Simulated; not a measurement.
A 4-atom cell of LaN from a materials database was relaxed with r2SCAN, strained in 2 ways (changes of length per length), its atoms relaxed again with r2SCAN, and run with r2SCAN in a PAW code. Calculated for a static, non-magnetic cell.

Uniaxial +1.63 % along z, other directions held. Input:
```yaml
crystal:
  lattice:
    - [4.1548475431, 0.0, 0.0]
    - [-2.0774237716, 3.5982035212, 0.0]
    - [0.0, 0.0, 5.9629254262]
  atoms:
    - { symbol: La, position: [0.3333333333, 0.6666666667, 0.9979299593] }
    - { symbol: La, position: [0.6666666667, 0.3333333333, 0.4979299593] }
    - { symbol: "N", position: [0.3333333333, 0.6666666667, 0.4120700407] }
    - { symbol: "N", position: [0.6666666667, 0.3333333333, 0.9120700407] }
kpoints:
  mp_grid: { grid: [12, 12, 4] }
  band_path:
    path:
      - [0.0, 0.0, 0.0]
      - [0.5, 0.0, 0.0]
      - [0.3333333333, 0.3333333333, 0.0]
      - [0.0, 0.0, 0.5]
      - [0.5, 0.0, 0.5]
      - [0.3333333333, 0.3333333333, 0.5]
    npoints: 1
hamiltonian:
  xc: r2scan
scf:
  occupations: { method: fixed }
  n_extra_bands: 5
output:
  forces: true
  stress: true
  eigenvalues: true
```

Main results, then levels in eV from the Fermi energy at the points of the path (names of the unstrained zone, bands numbered from 0):
```
Crystal: 4 atoms, lattice volume = 89.146 Å³
Basis set: ecut = 500 eV, 2283 PW (Γ)
Symmetry: 12 space group operations
Space group: P63mc (ITA 186)
k-points: 57 of 576 (time reversal used)
Free energy (F): -13304.989513 eV
Fermi energy:    9.247197 eV
--- Stress (GPa, compression-positive) ---
       -1.278785       0.000000       0.000000
        0.000000      -1.278785       0.000000
        0.000000       0.000000      -1.314639
  P = ⅓ Tr σ = -1.2907 GPa (-12.907 kbar)
```
```tsv
point	band_11	band_12	band_13	band_14	band_15	band_16	band_17	band_18
Γ	-2.368	-1.717	-1.717	-1.527	-0.498	1.447	3.179	3.179
M	-1.663	-1.392	-0.802	-0.669	-0.307	1.967	2.690	3.232
K	-1.420	-1.420	-1.081	-1.081	0.000	1.853	2.564	3.385
A	-2.117	-2.117	-2.117	-1.905	-1.905	2.649	2.649	3.797
L	-2.477	-1.119	-1.119	-0.866	-0.866	2.724	2.724	3.829
H	-2.157	-1.350	-1.350	-0.806	-0.806	2.294	2.294	3.832
```

r2SCAN gives an indirect gap of 1.45 eV, from K to Γ; the least direct gap is 1.85 eV at K. At this geometry r2SCAN finds -1.29 GPa, compression counted positive: its own equilibrium volume is smaller.

Xy shear, engineering strain (angle) -2.49 %. These blocks change:
```yaml
crystal:
  lattice:
    - [4.1548475431, -0.0517278519, 0.0]
    - [-2.1222214054, 3.6240674472, 0.0]
    - [0.0, 0.0, 5.8672886216]
  atoms:
    - { symbol: La, position: [0.3378339244, 0.6668377897, 0.9949977939] }
    - { symbol: La, position: [0.6621660756, 0.3331622103, 0.4949977939] }
    - { symbol: "N", position: [0.3330973605, 0.6667319221, 0.4150022061] }
    - { symbol: "N", position: [0.6669026395, 0.3332680779, 0.9150022061] }
kpoints:
  mp_grid: { grid: [12, 12, 4] }
  band_path:
    path:
      - [0.0, 0.0, 0.0]
      - [0.5, 0.0, 0.0]
      - [0.3333333333, 0.3333333333, 0.0]
      - [0.0, 0.0, 0.5]
      - [0.5, 0.0, 0.5]
      - [0.3333333333, 0.3333333333, 0.5]
      - [0.328125, 0.291667, 0.0]
    npoints: 1
```

```
Crystal: 4 atoms, lattice volume = 87.702 Å³
Basis set: ecut = 500 eV, 2225 PW (Γ)
Symmetry: 2 space group operations
Space group: P21 (ITA 4)
k-points: 222 of 576 (time reversal used)
Free energy (F): -13304.993076 eV
Fermi energy:    9.493071 eV
--- Stress (GPa, compression-positive) ---
       -0.071162       0.366888       0.000000
        0.366888       0.005719       0.000000
        0.000000       0.000000      -0.061596
  P = ⅓ Tr σ = -0.0423 GPa (-0.423 kbar)
```
```tsv
point	band_11	band_12	band_13	band_14	band_15	band_16	band_17	band_18
Γ	-2.419	-1.802	-1.783	-1.504	-0.465	1.447	3.010	3.188
M	-1.634	-1.416	-0.831	-0.714	-0.306	1.910	2.657	3.029
K	-1.532	-1.496	-1.124	-1.120	0.000	1.766	2.377	3.481
A	-2.234	-2.186	-2.186	-1.962	-1.962	2.631	2.631	3.747
L	-2.550	-1.196	-1.196	-0.879	-0.879	2.699	2.699	3.758
H	-2.279	-1.468	-1.468	-0.782	-0.782	2.209	2.209	3.778
(0.328,0.292,0)	-1.592	-1.449	-1.132	-1.081	0.009	1.846	2.366	3.364
```

The r2SCAN gap is indirect, 1.44 eV (k = (0.328, 0.292, 0) to Γ), below the direct gap of 1.77 eV at K. The mean stress is close to zero (-0.04 GPa).

Spin-orbit coupling is left out.

Time and hardware: of two timed runs behind this (r2SCAN single point; inputs of 4 atoms), the shorter took 16 s of wall time and the longer 59 s, on 4 threads of Arm Neoverse N1. Launch command: `dft run input.yaml --threads 4 --pin off --max-ram 3686MiB --backend cpu --events-out ev --progress --plain --runs-dir out`. The hosts were shared with other jobs. The program was a development build.
